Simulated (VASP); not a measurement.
# Si3N4 (P31c) in VASP: single point with PBE

Aim: the single point of Si3N4 with PBE.

Program: VASP 6.6.1. These are calculated values, not measurements. Logs are shortened: lines on timing, memory, paths and dates and some standing lists are left out, and cuts for length are marked.

### 1 The cell of the first run

Symmetry: P31c, No. 159, trigonal system. The conventional cell has a = 7.781 Å, b = 7.781 Å, c = 5.641 Å, α = 90.00°, β = 90.00°, γ = 120.00°. Si (site symmetry 1) is surrounded by 4 N at 1.74 to 1.76 Å. Si (site symmetry 1) has 4 N at 1.73 to 1.74 Å as nearest neighbours. N (site symmetry 3) has 3 Si at 1.74 Å as nearest neighbours. N (site symmetry 3) is surrounded by 3 Si at 1.74 Å. Around N (site symmetry 1) lie 3 Si at 1.74 to 1.76 Å. N (site symmetry 1) has 3 Si at 1.73 to 1.75 Å as nearest neighbours.

Measurements of this composition are mostly on another form, of space group No. 176.

### 2 Single point, PBE (ions relaxed at fixed cell)

INCAR reads:

```
PREC = Accurate
ENCUT = 520
EDIFF = 1E-6
ISMEAR = -1
SIGMA = 0.02
LREAL = Auto
LASPH = True
NELM = 100
ALGO = Fast
ISIF = 2
LWAVE = False
LCHARG = False
GGA = PE
NBANDS = 84
```

KPOINTS reads:

```
regular mesh
0
Gamma
  4 4 5
```

POSCAR reads:

```
Si3N4
1.0
    7.7809000000      0.0000000000      0.0000000000
   -3.8904500000      6.7384570643      0.0000000000
    0.0000000000      0.0000000000      5.6407000000
Si N
12 16
Direct
    0.0823729307      0.5119632815      0.6902911488
    0.4880367185      0.5704096492      0.6902911488
    0.4295903508      0.9176270693      0.6902911488
    0.5119632815      0.0823729307      0.1902911488
    0.5704096492      0.4880367185      0.1902911488
    0.9176270693      0.4295903508      0.1902911488
    0.2535280440      0.1675061945      0.4829400685
    0.8324938055      0.0860218495      0.4829400685
    0.9139781505      0.7464719560      0.4829400685
    0.1675061945      0.2535280440      0.9829400685
    0.0860218495      0.8324938055      0.9829400685
    0.7464719560      0.9139781505      0.9829400685
    0.0000000000      0.0000000000      0.4837975713
    0.0000000000      0.0000000000     -0.0162024287
    0.3333333333      0.6666666667      0.6328893593
    0.6666666667      0.3333333333      0.1328893593
    0.6556870945      0.6101023221      0.4631319078
    0.3898976779      0.0455847724      0.4631319078
    0.9544152276      0.3443129055      0.4631319078
    0.6101023221      0.6556870945      0.9631319078
    0.0455847724      0.3898976779      0.9631319078
    0.3443129055      0.9544152276      0.9631319078
    0.3154757882      0.3187071672      0.7295412314
    0.6812928328      0.9967686210      0.7295412314
    0.0032313790      0.6845242118      0.7295412314
    0.3187071672      0.3154757882      0.2295412314
    0.9967686210      0.6812928328      0.2295412314
    0.6845242118      0.0032313790      0.2295412314
```

Potentials or basis: VASP PAW PBE potentials, release 64 (Si, N).

The run is started by

```
> cat potpaw_PBE.64/Si/POTCAR potpaw_PBE.64/N/POTCAR > POTCAR
> mpirun -np 1 vasp_std > vasp.out
```

OUTCAR:

```text
PREC = Accurate
   ENCUT = 520
   EDIFF = 1E-6
   ISMEAR = -1
   LREAL = Auto
   LASPH = True
   NELM = 100
   ISIF = 2
   GGA = PE

 ion  position               nearest neighbor table
   1  0.082  0.512  0.690-  15 1.74  19 1.74  25 1.75  21 1.76  10 2.92   3 2.96   2 2.96   9 2.97
                            11 2.98   6 3.03   6 3.03   8 3.11
   2  0.488  0.570  0.690-  15 1.74  17 1.74  23 1.75  20 1.76  12 2.92   3 2.96   1 2.96   7 2.97
                            10 2.98   5 3.03   5 3.03   9 3.11
   3  0.430  0.918  0.690-  15 1.74  18 1.74  24 1.75  22 1.76  11 2.92   1 2.96   2 2.96   8 2.97
                            12 2.98   4 3.03   4 3.03   7 3.11
   4  0.512  0.082  0.190-  16 1.74  22 1.74  28 1.75  18 1.76   7 2.92   5 2.96   6 2.96  12 2.97
                             8 2.98   3 3.03   3 3.03  11 3.11
   5  0.570  0.488  0.190-  16 1.74  20 1.74  26 1.75  17 1.76   9 2.92   4 2.96   6 2.96  10 2.97
                             7 2.98   2 3.03   2 3.03  12 3.11
   6  0.918  0.430  0.190-  16 1.74  21 1.74  27 1.75  19 1.76   8 2.92   4 2.96   5 2.96  11 2.97
                             9 2.98   1 3.03   1 3.03  10 3.11
   7  0.254  0.168  0.483-  23 1.73  13 1.74  26 1.74  18 1.74   4 2.92   2 2.97   5 2.98   9 3.01
                             8 3.01  10 3.05  10 3.05   3 3.11
   8  0.832  0.086  0.483-  24 1.73  13 1.74  28 1.74  19 1.74   6 2.92   3 2.97   4 2.98   9 3.01
                             7 3.01  12 3.05  12 3.05   1 3.11
   9  0.914  0.746  0.483-  25 1.73  13 1.74  27 1.74  17 1.74   5 2.92   1 2.97   6 2.98   7 3.01
[... 9 lines left out ...]
  15  0.333  0.667  0.633-   3 1.74   1 1.74   2 1.74
  16  0.667  0.333  0.133-   6 1.74   4 1.74   5 1.74
  17  0.656  0.610  0.463-   2 1.74   9 1.74   5 1.76
  18  0.390  0.046  0.463-   3 1.74   7 1.74   4 1.76
[... 8 lines left out ...]
  27  0.997  0.681  0.230-  11 1.73   9 1.74   6 1.75
  28  0.685  0.003  0.230-  12 1.73   8 1.74   4 1.75

  LATTYP: Found a hexagonal cell.
 ALAT       =     7.7809000000
 C/A-ratio  =     0.7249418448

  Lattice vectors:

 A1 = (   7.7809000000,   0.0000000000,   0.0000000000)
 A2 = (  -3.8904500000,   6.7384570643,   0.0000000000)
 A3 = (   0.0000000000,   0.0000000000,   5.6407000000)

Analysis of symmetry for initial positions (statically):
=====================================================================
 Subroutine PRICEL returns:
 Original cell was already a primitive cell.

 Routine SETGRP: Setting up the symmetry group for a
 hexagonal supercell.

 Subroutine GETGRP returns: Found  6 space group operations
 (whereof  3 operations were pure point group operations)
 out of a pool of 24 trial point group operations.

The static configuration has the point symmetry C_3 .
 The point group associated with its full space group is C_3v.

Analysis of symmetry for dynamics (positions and initial velocities):
=====================================================================
 Subroutine PRICEL returns:
 Original cell was already a primitive cell.

 Routine SETGRP: Setting up the symmetry group for a
 hexagonal supercell.

 Subroutine GETGRP returns: Found  6 space group operations
 (whereof  3 operations were pure point group operations)
 out of a pool of 24 trial point group operations.

The dynamic configuration has the point symmetry C_3 .
 The point group associated with its full space group is C_3v.

 Subroutine INISYM returns: Found  6 space group operations
 (whereof  3 operations are pure point group operations),
 and found     1 'primitive' translations

----------------------------------------------------------------------------------------

                                     Primitive cell

  volume of cell :     295.7490

  direct lattice vectors                    reciprocal lattice vectors
     7.780900000  0.000000000  0.000000000     0.128519837  0.074200963  0.000000000
    -3.890450000  6.738457064  0.000000000     0.000000000  0.148401925  0.000000000
     0.000000000  0.000000000  5.640700000     0.000000000  0.000000000  0.177282961

  length of vectors
     7.780900000  7.780900000  5.640700000     0.148401925  0.148401925  0.177282961

  position of ions in fractional coordinates (direct lattice)
     0.082372931  0.511963282  0.690291149
     0.488036718  0.570409649  0.690291149
     0.429590351  0.917627069  0.690291149
     0.511963282  0.082372931  0.190291149
     0.570409649  0.488036718  0.190291149
[... 66 lines left out ...]
     0.032129959  0.018550241  0.000000000     0.250000000  0.000000000  0.000000000
     0.000000000  0.037100481  0.000000000     0.000000000  0.250000000  0.000000000
     0.000000000  0.000000000  0.035456592     0.000000000  0.000000000  0.200000000

  Length of vectors
     0.037100481  0.037100481  0.035456592

  Shift w.r.t. Gamma in fractional coordinates (k-lattice)
     0.000000000  0.000000000  0.000000000

 Subroutine IBZKPT returns following result:
 ===========================================

 Found     14 irreducible k-points:

 Following reciprocal coordinates:
            Coordinates               Weight
  0.000000  0.000000  0.000000      1.000000
  0.250000  0.000000  0.000000      6.000000
  0.500000  0.000000  0.000000      3.000000
  0.250000  0.250000  0.000000      6.000000
  0.000000  0.000000  0.200000      2.000000
  0.250000  0.000000  0.200000     12.000000
  0.500000  0.000000  0.200000      6.000000
  0.250000  0.250000  0.200000      6.000000
 -0.250000  0.500000  0.200000      6.000000
  0.000000  0.000000  0.400000      2.000000
  0.250000  0.000000  0.400000     12.000000
  0.500000  0.000000  0.400000      6.000000
  0.250000  0.250000  0.400000      6.000000
 -0.250000  0.500000  0.400000      6.000000
   k-points           NKPTS =     14   k-points in BZ     NKDIM =     14   number of bands    NBANDS=     84
   number of dos      NEDOS =    301   number of ions     NIONS =     28
   total plane-waves  NPLWV = 151200
   dimension x,y,z NGX =    60 NGY =   60 NGZ =   42
   dimension x,y,z NGXF=   120 NGYF=  120 NGZF=   84
   ions per type =              12  16
   NGX,Y,Z   is equivalent  to a cutoff of  12.82, 12.82, 12.38 a.u.
   NGXF,Y,Z  is equivalent  to a cutoff of  25.64, 25.64, 24.76 a.u.
 SYSTEM =  unknown system
   PREC   = accura    normal or accurate (medium, high low for compatibility)
   ISTART =      0    job   : 0-new  1-cont  2-samecut
   ICHARG =      2    charge: 1-file 2-atom 10-const
   ISPIN  =      1    spin polarized calculation?
   LNONCOLLINEAR =      F non collinear calculations
   LSORBIT =      F    spin-orbit coupling
   LASPH  =      T    aspherical Exc in radial PAW
   ENCUT  =  520.0 eV  38.22 Ry    6.18 a.u.  14.47 14.47 10.49*2*pi/ulx,y,z
   NELM   =    100;   NELMIN=  2; NELMDL= -5     # of ELM steps
   EDIFF  = 0.1E-05   stopping-criterion for ELM
   LREAL  =      T    real-space projection
   EDIFFG = 0.1E-04   stopping-criterion for IOM
   NSW    =      0    number of steps for IOM
   IBRION =     -1    ionic relax: 0-MD 1-quasi-New 2-CG
   NFREE  =      0    steps in history (QN), initial steepest desc. (CG)
   ISIF   =      2    stress and relaxation
   ISYM   =      2    0-nonsym 1-usesym 2-fastsym
   POTIM  = 0.5000    time-step for ionic-motion
   TEBEG  =    0.0;   TEEND  =   0.0 temperature during run
   PSTRESS=    0.0 pullay stress
   NELECT =     128.0000    total number of electrons
   NUPDOWN=      -1.0000    fix difference up-down
   EMIN   =  10.00;   EMAX   =-10.00  energy-range for DOS
   EFERMI =   0.00;   METHOD = LEGACY
   ISMEAR =    -1;   SIGMA  =   0.02  broadening in eV -4-tet -1-fermi 0-gaus
   EFERMI_NEDOS =   21; number of points for ismear=-14 and -15
   IALGO  =     68    algorithm
   IMIX   =      4    mixing-type and parameters
     AMIX     =   0.40;   BMIX     =  1.00
     AMIX_MAG =   1.60;   BMIX_MAG =  1.00
  volume/ion in A,a.u.               =      10.56        71.28
  Fermi-wavevector in a.u.,A,eV,Ry     =   1.238332  2.340108 20.864069  1.533466
  Thomas-Fermi vector in A             =   2.372862
   LORBIT       =      0    0 simple, 1 ext, 2 COOP (PROOUT), +10 PAW based schemes
   GGA     = PE    functional components
   LHFCALC =     F    Hartree Fock is set to
   AEXX    =    0.0000 exact exchange contribution
   IVDW    =     0    specifies the selected vdW correction
   LEPSILON=     F    determine dielectric tensor
   LRPA    =     F    only Hartree local field effects (RPA)
 non-spin polarized calculation
 RMM-DIIS sequential band-by-band and
  energy-cutoff  :      520.00
  volume of cell :      295.75
 maximum number of plane-waves:      7995
 NGX is ok and might be reduce to    60
   NGX = 29   NGY = 29   NGZ = 21

 number of electron     127.9999997 magnetization

 Free energy of the ion-electron system (eV)
  ---------------------------------------------------
  ext. energy  EPLUGINS =         0.00000000
  ---------------------------------------------------
  free energy    TOTEN  =      -229.06499457 eV

  energy without entropy =     -229.06499457  energy(sigma->0) =     -229.06499457

 E-fermi :   6.8948     XC(G=0): -10.7308

 val. band max:        6.3781775396   @ k =   0.5000   0.0000   0.0000
 cond. band min:      11.0551468925   @ k =   0.0000   0.0000   0.0000
 fundamental gap:      4.6769693529
 Fermi energy:         6.8947899525

 k-point     1 :       0.0000    0.0000    0.0000
  band No.  band energies     occupation
      1     -11.6339      2.00000
      2     -10.0767      2.00000
      3     -10.0767      2.00000
      4      -9.6175      2.00000
      5      -9.6175      2.00000
      6      -9.5583      2.00000
[... 1095 lines left out ...]
     75      13.1877      0.00000
     76      13.4867      0.00000
 [bands above 76 left out]

------------------------ aborting loop because EDIFF is reached ----------------------------------------

  FORCE on cell =-STRESS in cart. coord.  units (eV):
  Direction    XX          YY          ZZ          XY          YZ          ZX
  --------------------------------------------------------------------------------------
  -------------------------------------------------------------------------------------
  Total        4.3501733      4.3501733      4.3545819      0.0000000     -0.0000000      0.0000000
  in kB       23.5664324     23.5664324     23.5903153      0.0000000     -0.0000000      0.0000000
  external PRESSURE =      23.5743934 kB  Pullay stress =       0.0000000 kB

 VOLUME and BASIS-vectors are now :
 -----------------------------------------------------------------------------
  energy-cutoff  :      520.00
  volume of cell :      295.75
      direct lattice vectors                 reciprocal lattice vectors
     7.780900000  0.000000000  0.000000000     0.128519837  0.074200963  0.000000000
    -3.890450000  6.738457064  0.000000000     0.000000000  0.148401925  0.000000000
     0.000000000  0.000000000  5.640700000     0.000000000  0.000000000  0.177282961

 POSITION                                       TOTAL-FORCE (eV/Angst)
 -----------------------------------------------------------------------------------
     -1.35083      3.44984      3.89373        -0.008625      0.001420     -0.004903
      1.57821      3.84368      3.89373         0.003083     -0.008180     -0.004903
     -0.22738      6.18339      3.89373         0.005542      0.006760     -0.004903
      3.66307      0.55507      1.07338         0.005542     -0.006760     -0.004903
      2.53962      3.28861      1.07338        -0.008625     -0.001420     -0.004903
      5.46866      2.89478      1.07338         0.003083      0.008180     -0.004903
[... 20 lines left out ...]
      5.10522      4.59086      1.29477        -0.007698      0.000035     -0.003732
      5.31364      0.02177      1.29477         0.003879      0.006649     -0.003732
 -----------------------------------------------------------------------------------
    total drift:                                0.000001      0.000002      0.003897

  FREE ENERGIE OF THE ION-ELECTRON SYSTEM (eV)
  ---------------------------------------------------
  free  energy   TOTEN  =      -229.0649945714 eV

  energy  without entropy=     -229.0649945714  energy(sigma->0) =     -229.06499457
```

Wall time 5.6 min (1 thread of Intel Xeon Platinum 8559C (Emerald Rapids), shared host); peak memory 0.48 GiB.

What came out:

```
Free energy            : -229.0650 eV
Pressure               : 2.4 GPa
Largest force          : 0.016 eV/Å
Band gap on the k mesh : 4.68 eV, indirect (least direct gap 4.74 eV)
```

Forces on the atoms (eV/Å):
```
Si  -0.009  0.001 -0.005
Si   0.003 -0.008 -0.005
Si   0.006  0.007 -0.005
Si   0.006 -0.007 -0.005
Si  -0.009 -0.001 -0.005
Si   0.003  0.008 -0.005
Si  -0.002  0.002  0.002
Si   0.000 -0.003  0.002
Si   0.003  0.001  0.002
Si   0.003 -0.001  0.002
Si  -0.002 -0.002  0.002
Si   0.000  0.003  0.002
N    0.000  0.000  0.000
N    0.000  0.000  0.000
N    0.000  0.000  0.016
N    0.000  0.000  0.016
N    0.000 -0.001  0.001
N    0.001  0.000  0.001
N    0.000  0.001  0.001
N    0.000 -0.001  0.001
N    0.000  0.001  0.001
N    0.001  0.000  0.001
N   -0.008  0.000 -0.004
N    0.004 -0.007 -0.004
N    0.004  0.007 -0.004
N    0.004 -0.007 -0.004
N   -0.008  0.000 -0.004
N    0.004  0.007 -0.004
```

Caveat: an odd mesh through Γ misses points on the zone boundary, where band edges often lie.
